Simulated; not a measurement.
# LaN (P4/nmm): settings compared, part 2 of 2

The steps go on from the part before.

## Step 4: Density of states, PBEsol+U

File input.yaml:

```yaml
crystal:
  lattice:
    - [4.458485, 0.0, 0.0]
    - [0.0, 4.458485, 0.0]
    - [0.0, 0.0, 3.756109]
  atoms:
    - { symbol: La, position: [0.0, 0.5, 0.73851] }
    - { symbol: La, position: [0.5, 0.0, 0.26149] }
    - { symbol: "N", position: [0.0, 0.0, 0.0] }
    - { symbol: "N", position: [0.5, 0.5, 0.0] }
kpoints:
  mp_grid: { grid: [6, 6, 7] }
scf:
  occupations: { method: fermi_dirac, width: 0.05 }
hamiltonian:
  xc: pbesol
  pseudopotentials: { kind: all_electron, lapw: { basis_error: 0.002 } }
  hubbard:
    sites: [{ species: La, l: f, u_eff: 4 }]
    double_counting: fll
    projectors: ortho-atomic
output:
  forces: true
  stress: true
  eigenvalues: true
  dos: { projected: false, de: 0.1, e_range: [-20, 10] }
  hubbard: {}
```

Potentials or basis: all-electron LAPW, scalar-relativistic.

Launch:

```sh
$ dft run input.yaml --threads 4 --pin off --max-ram 12288MiB --backend cpu --events-out ev --progress --plain --runs-dir out
```

Output:

```text
Warning: RAYON_NUM_THREADS=4 ignored (pool sized by the plan → 4); use --threads N
La: projections on atomic orbitals take those of the free atom 1s2 2s2 2p6 3s2 3p6 3d10 4s2 4p6 4d10 4f0 5s2 5p6 5d1 6s2, of charge +0.00 (hamiltonian.pseudopotentials.projection_atoms)
N: projections on atomic orbitals take those of the free atom 1s2 2s2 2p3, of charge +0.00 (hamiltonian.pseudopotentials.projection_atoms)
LAPW: plane waves up to 7.795 Å⁻¹, error target 2.0e-3 eV per atom; small_component_spin mean_spin; N in spheres of 1.113 Å, 7 of its electrons in bands, Dirac shells []; La in spheres of 1.323 Å, 29 of its electrons in bands, Dirac shells [] (how accurate: hamiltonian.pseudopotentials.lapw.basis_error, Limitations)
[... 67 lines left out ...]
  k-point 39: bands = ["-358.5840", "-358.5840", "-243.0514", "-243.0514", "-176.7658", "-176.7658", "-176.7155", "-176.7155", "-176.7155", "-176.7155", "-80.8982", "-80.8982", "-80.8770", "-80.8770", "-80.8770", "-80.8770", "-80.8532", "-80.8532", "-80.8319", "-80.8319", "-16.5337", "-16.5337", "-1.6168", "-1.6168", "-0.9348", "-0.9348", "-0.5446", "-0.5446", "4.8962", "4.8962", "13.0060", "13.0060", "13.5521", "13.5521", "13.6015", "13.6015", "17.6839", "17.6839", "17.8041", "17.8041", "19.1428", "19.1428", "19.6960", "19.6960"]
Occupation matrices written to <dir>
--- Occupation matrices: 2 shells (run DFT+U table (ortho-atomic); ε = 1.67e-3) ---
  La0 f_4F: site group C4v (4mm)
  La0 f_4F -      Tr n = 0.0878  λ = 0.004 0.006 0.009 0.009 0.019 0.019 0.022  [2× z3 0.50 A1(0.50) | 2× xz2 0.42 E(1.00) | 2× x(x2-3y2) 0.42 E(1.00) | z(x2-y2) 1.00 B1(1.00)]
  La1 f_4F: site group C4v (4mm)
  La1 f_4F -      Tr n = 0.0878  λ = 0.004 0.006 0.009 0.009 0.019 0.019 0.022  [2× z3 0.50 A1(0.50) | 2× xz2 0.42 E(1.00) | 2× x(x2-3y2) 0.42 E(1.00) | z(x2-y2) 1.00 B1(1.00)]
  Tr n, λ and their labels are of the run-group-symmetrised matrices; stabiliser: 32 of 32 elements of G0×{1,Θ} (closed), max defect 7.2e-17 at τ = 3.5e-4
```

occupations.tsv:

```text
# site	symbol	l	channel	k	occupation	cluster	real_ylm_label	real_ylm_weight	cubic_label	cubic_weight	pseudocubic_irrep	site_irrep	w_site_irrep	cell_site_irrep	w_cell_site_irrep
# projection_atom_La: 1s2 2s2 2p6 3s2 3p6 3d10 4s2 4p6 4d10 4f0 5s2 5p6 5d1 6s2
# projection_atom_N: 1s2 2s2 2p3
# site_irrep/w_site_irrep = the cluster's dominant irrep under the shell's site group (Mulliken, in the setting of the per-shell frame z, x; double-valued rows on a spinor block under rep=spin_orbital) and its weight, the cluster's purity; - without a site group
[... 21 lines left out ...]
1	La	3_4F	-	4	0.019125	2	x(x2-3y2)	0.4230	x3	0.4680	-	E	1.0000	-	-
1	La	3_4F	-	5	0.019125	2	x(x2-3y2)	0.4230	x3	0.4680	-	E	1.0000	-	-
1	La	3_4F	-	6	0.021598	3	z(x2-y2)	1.0000	z(x2-y2)	1.0000	-	B1	1.0000	-	-
# Tr n = 0.087807
```

Run time: 14 s. Hardware: 4 threads of Intel Xeon Platinum 8259CL at 2.50GHz (Skylake/Cascade Lake), shared host; peak memory 0.56 GiB.

What came out:

```
Free energy            : -465012.2366 eV
Pressure               : -1.8 GPa
Largest force          : 0.094 eV/Å
Band gap on the k mesh : 1.39 eV, indirect (least direct gap 1.62 eV)
```

Forces on the atoms (eV/Å):
```
La   0.000  0.000  0.094
La   0.000  0.000 -0.094
N    0.000  0.000  0.000
N    0.000  0.000  0.000
```

Stress tensor (GPa, compression positive):
```
-1.92  0.00  0.00
 0.00 -1.92  0.00
 0.00  0.00 -1.66
```

Levels at points of the mesh, in eV from the valence-band top:
| k point | band 34 | band 35 | band 36 | band 37 | band 38 | band 39 |
| --- | --- | --- | --- | --- | --- | --- |
| (0.00, 0.00, 0.00) | -1.23 | -0.23 | -0.23 | 1.39 | 1.56 | 3.16 |
| (0.00, -0.50, 0.00) | -1.14 | -1.12 | -1.12 | 1.64 | 1.64 | 2.93 |
| (-0.50, -0.50, 0.00) | -1.50 | -0.47 | -0.47 | 1.60 | 1.60 | 2.24 |

States per cell in windows of 1 eV (zero at the valence-band top; states under -8 eV left out):
| from (eV) | total |
| --- | --- |
| -8.0 | 0.00 |
| -7.0 | 0.00 |
| -6.0 | 0.00 |
| -5.0 | 0.00 |
| -4.0 | 0.23 |
| -3.0 | 3.84 |
| -2.0 | 5.61 |
| -1.0 | 2.32 |
| 0.0 | 0.00 |
| 1.0 | 0.38 |
| 2.0 | 3.37 |
| 3.0 | 4.70 |
| 4.0 | 7.15 |
| 5.0 | 0.40 |
| 6.0 | 0.00 |
| 7.0 | 0.00 |

Caveat: U is the effective U less J, on atomic orbitals that reach past the spheres; spin-orbit coupling is left out, which moves the levels of the heavy elements; an odd mesh through Γ misses points on the zone boundary, where band edges often lie; the density of states is complete only up to the lowest level of the last band computed.

## Step 5: Density of states, PBEsol+U

Changes to input.yaml since step 4:

```diff
@@ -18,3 +18,3 @@
   hubbard:
-    sites: [{ species: La, l: f, u_eff: 4 }]
+    sites: [{ species: La, l: f, u_eff: 6 }]
     double_counting: fll
```

Launch:

```sh
$ dft run input.yaml --threads 4 --pin off --max-ram 12288MiB --backend cpu --events-out ev --progress --plain --runs-dir out
```

Wall time 13 s (4 threads of Intel Xeon Platinum 8259CL at 2.50GHz (Skylake/Cascade Lake), shared host); peak memory 0.56 GiB.

The run converged. Its results:

* Free energy: -465011.9276 eV
* Pressure: -0.8 GPa
* Largest force: 0.049 eV/Å
* Band gap on the k mesh: 1.31 eV, indirect (least direct gap 1.52 eV)

Forces in eV/Å, atoms in the order of the input:
```
La   0.000  0.000  0.049
La   0.000  0.000 -0.049
N    0.000  0.000  0.000
N    0.000  0.000  0.000
```

Stress tensor (GPa, compression positive):
```
-0.70  0.00  0.00
 0.00 -0.70  0.00
 0.00  0.00 -0.91
```

Levels at points of the mesh, in eV from the valence-band top:
```tsv
k point	band 33	band 34	band 35	band 36	band 37	band 38	band 39	band 40
(0.00, 0.00, 0.00)	-1.41	-1.27	-0.22	-0.22	1.31	1.51	3.40	3.51
(0.00, -0.50, 0.00)	-1.17	-1.17	-1.15	-1.15	1.58	1.58	2.96	2.96
(-0.50, -0.50, 0.00)	-1.53	-1.53	-0.44	-0.44	1.53	1.53	2.18	2.18
```

States per cell in windows of 1 eV (zero at the valence-band top; states under -8 eV left out):
```csv
from (eV),total
-8.0,0.00
-7.0,0.00
-6.0,0.00
-5.0,0.00
-4.0,0.44
-3.0,3.99
-2.0,5.49
-1.0,2.08
0.0,0.00
1.0,0.65
2.0,3.35
3.0,4.18
4.0,3.43
5.0,4.38
6.0,0.00
7.0,0.00
```

Caveat: U is the effective U less J, on atomic orbitals that reach past the spheres; spin-orbit coupling is left out, which moves the levels of the heavy elements; an odd mesh through Γ misses points on the zone boundary, where band edges often lie; the density of states is complete only up to the lowest level of the last band computed.

## Step 6: Density of states, PBEsol+U

Changes to input.yaml since step 5:

```diff
@@ -18,3 +18,3 @@
   hubbard:
-    sites: [{ species: La, l: f, u_eff: 6 }]
+    sites: [{ species: La, l: f, u_eff: 8 }]
     double_counting: fll
```

Potentials or basis: all-electron LAPW, scalar-relativistic.

Launch:

```sh
$ dft run input.yaml --threads 4 --pin off --max-ram 12288MiB --backend cpu --events-out ev --progress --plain --runs-dir out
```

It took 14 s on 4 threads of Intel Xeon Platinum 8259CL at 2.50GHz (Skylake/Cascade Lake), shared host; peak memory 0.56 GiB.

The run converged. Its results:

```yaml
Free_energy: -465011.6793 eV
Pressure: 0.2 GPa
Band_gap_on_the_k_mesh: 1.25 eV, indirect (least direct gap 1.45 eV)
```

Stress tensor (GPa, compression positive):
```
 0.40  0.00  0.00
 0.00  0.40  0.00
 0.00  0.00 -0.22
```

Levels at points of the mesh, in eV from the valence-band top:
| k point | band 34 | band 35 | band 36 | band 37 | band 38 | band 39 |
| --- | --- | --- | --- | --- | --- | --- |
| (0.00, 0.00, 0.00) | -1.31 | -0.21 | -0.21 | 1.25 | 1.47 | 3.48 |
| (0.00, -0.50, 0.00) | -1.20 | -1.15 | -1.15 | 1.54 | 1.54 | 2.98 |
| (-0.50, -0.50, 0.00) | -1.56 | -0.40 | -0.40 | 1.48 | 1.48 | 2.13 |

States per cell in windows of 0.5 eV (zero at the valence-band top; states under -8 eV left out):
```tsv
from (eV)	total
-8.0	0.00
-7.5	0.00
-7.0	0.00
-6.5	0.00
-6.0	0.00
-5.5	0.00
-5.0	0.00
-4.5	0.00
-4.0	0.00
-3.5	0.46
-3.0	2.01
-2.5	1.99
-2.0	3.47
-1.5	1.94
-1.0	1.46
-0.5	0.67
0.0	0.00
0.5	0.00
1.0	0.01
1.5	0.65
2.0	1.11
2.5	2.15
3.0	1.85
3.5	2.11
4.0	1.80
4.5	1.33
5.0	1.12
5.5	1.27
6.0	2.60
6.5	0.00
7.0	0.00
7.5	0.00
```

Caveat: U is the effective U less J, on atomic orbitals that reach past the spheres; spin-orbit coupling is left out, which moves the levels of the heavy elements; an odd mesh through Γ misses points on the zone boundary, where band edges often lie; the density of states is complete only up to the lowest level of the last band computed.

## Step 7: Summary

| level | U | gap on the mesh (eV) | pressure (GPa) | largest force (eV/Å) |
| --- | --- | --- | --- | --- |
| PBEsol | - | 1.63 | -4.1 | 0.14 |
| PBEsol+U | La f U = 2 eV | 1.49 | -3.0 | 0.13 |
| PBEsol+U | La f U = 4 eV | 1.39 | -1.8 | 0.09 |
| PBEsol+U | La f U = 6 eV | 1.31 | -0.8 | 0.05 |
| PBEsol+U | La f U = 8 eV | 1.25 | 0.2 | - |

Alike in all rows: task density of states; potentials or basis all-electron LAPW, scalar-relativistic; no spin polarisation; cell as given; k mesh 6 × 6 × 7; cutoff (eV) 232; smearing fermi-dirac 0.05 eV; basis error allowed 0.002 eV/atom.

On the cell as given the gap runs from 1.25 eV (PBEsol+U) to 1.63 eV (PBEsol). The pressure there spans -4.1 GPa (PBEsol) to 0.2 GPa (PBEsol+U); a positive pressure means that this level wants a larger cell, a negative one a smaller.

Caveats: spin-orbit coupling is left out, which moves the levels of the heavy elements; an odd mesh through Γ misses points on the zone boundary, where band edges often lie; the density of states is complete only up to the lowest level of the last band computed; U is the effective U less J, on atomic orbitals that reach past the spheres (some runs).

Compare energies only between runs with the same functional and basis.
